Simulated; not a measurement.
**MnIr: single point with PBEsol**

Crystal: MnIr.

```
Ir Mn
1.0
     1.32460    0.76476    4.23986
    -1.32460    0.76476    4.23986
     0.00000   -1.52951    4.23986
Ir Mn
1 1
Direct
  0.00840 0.98525 0.99458
  0.51043 0.50258 0.49550
```

The cell comes from a database or a generator and needn't be the stable form of this composition.

The cell isn't the ideal one: atoms moved at random, drawn with an rms of 0.05 Å.

| Quantity | Value |
| --- | --- |
| Program | unnamed code |
| Task | single point |
| Functional | PBEsol |
| Potentials or basis | built-in PAW |
| Cutoff | 420 eV (not typed: the program's choice for these potentials) |
| k mesh | 12 × 12 × 12 |
| Occupations | fermi-dirac, width 0.05 eV |
| Spin | collinear spin, ferromagnetic start |
| Starting moments | [0.6, 4.0] μB |

```yaml
Pressure: -7.2 GPa
Largest_force: 0.536 eV/Å
Band_gap_on_the_k_mesh: none (metal or under the smearing width)
Net_moment: 1.13 μB per cell
Absolute_moment: 1.28 μB per cell
Site_moments: Ir -0.05; Mn +1.16 μB
```

Forces in eV/Å, atoms in the order of the input:
```
Ir  -0.057  0.038  0.532
Mn   0.057 -0.038 -0.532
```

Stress tensor (GPa, compression positive):
```
-7.50  0.10 -0.35
 0.10 -7.37  0.23
-0.35  0.23 -6.67
```

Levels at points of the mesh, in eV from the Fermi level:
Spin up:
```csv
k point,band 14,band 15,band 16,band 17,band 18,band 19
"(0.00, 0.00, 0.00)",-2.12,-2.04,-0.55,-0.54,-0.07,1.08
"(0.00, 0.00, -0.50)",-1.88,-1.64,-0.79,0.66,1.67,3.04
"(0.00, -0.50, 0.00)",-1.85,-1.68,-0.78,0.67,1.67,3.03
"(0.00, -0.50, -0.50)",-0.37,0.56,0.83,1.09,1.50,1.78
"(-0.50, 0.00, 0.00)",-1.88,-1.64,-0.79,0.66,1.67,3.04
"(-0.50, 0.00, -0.50)",-0.37,0.56,0.81,1.10,1.48,1.78
"(-0.50, -0.50, 0.00)",-0.38,0.56,0.83,1.09,1.51,1.78
"(-0.50, -0.50, -0.50)",-2.10,-1.42,-1.40,-0.69,-0.56,-0.28
```
Spin down:
| k point | band 12 | band 13 | band 14 | band 15 | band 16 | band 17 | band 18 | band 19 |
| --- | --- | --- | --- | --- | --- | --- | --- | --- |
| (0.00, 0.00, 0.00) | -3.60 | -1.68 | -1.68 | -1.39 | 0.07 | 0.54 | 0.55 | 1.79 |
| (0.00, 0.00, -0.50) | -2.98 | -2.24 | -1.64 | -1.07 | 0.37 | 1.63 | 1.85 | 3.75 |
| (0.00, -0.50, 0.00) | -2.92 | -2.25 | -1.64 | -1.07 | 0.37 | 1.65 | 1.84 | 3.73 |
| (0.00, -0.50, -0.50) | -2.54 | -1.28 | -0.26 | 1.50 | 1.74 | 1.87 | 2.05 | 2.10 |
| (-0.50, 0.00, 0.00) | -2.97 | -2.24 | -1.64 | -1.07 | 0.37 | 1.63 | 1.84 | 3.75 |
| (-0.50, 0.00, -0.50) | -2.55 | -1.28 | -0.25 | 1.50 | 1.69 | 1.87 | 2.03 | 2.10 |
| (-0.50, -0.50, 0.00) | -2.54 | -1.28 | -0.26 | 1.50 | 1.74 | 1.87 | 2.05 | 2.10 |
| (-0.50, -0.50, -0.50) | -3.42 | -3.42 | -1.37 | -0.71 | -0.70 | -0.19 | -0.16 | 0.89 |

Wall time 3.2 min on 2 threads of Arm Neoverse V2, on a shared host, peak memory 1.2 GiB.

Caveat: the moment fell far below its start of 4 μB, so a state of higher moment may lie lower in energy; the PAW data sets come from PBE, with cores solved anew for the run's functional, which leaves a small shift of forces and pressure. Spin-orbit coupling is left out, which matters for the levels of Ir.
